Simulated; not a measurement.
InHg (space group R-3m) relaxed with several functionals (plane waves to 420 eV, scalar-relativistic PAW, no spin-orbit coupling, symmetry kept). The database cell has 24.25 Å³/atom; its temperature or method isn't stated, so the comparison with it is no error of the functional. No moments.

```
functional conventional cell V (Å³/atom) against the database cell (%) gap on mesh (eV) largest moment (μB)
       PBE  a = 3.695 Å, b = 3.695 Å, c = 13.835 Å, α = 90.00°, β = 90.00°, γ = 120.00°        27.26                           12.4              0.00                 0.00
       LDA  a = 3.549 Å, b = 3.549 Å, c = 12.914 Å, α = 90.00°, β = 90.00°, γ = 120.00°        23.48                           -3.2              0.00                 0.00
PBE+D3(BJ) a = 3.603 Å, b = 3.603 Å, c = 13.507 Å, α = 90.00°, β = 90.00°, γ = 120.00°        25.30                            4.3              0.00                 0.00
```

Timing: 3 of the runs behind this (inputs of 2 atoms) took 21 to 45 s of wall time each, on one thread of Arm Neoverse V2. The hosts were shared with other jobs. The program was a development build.
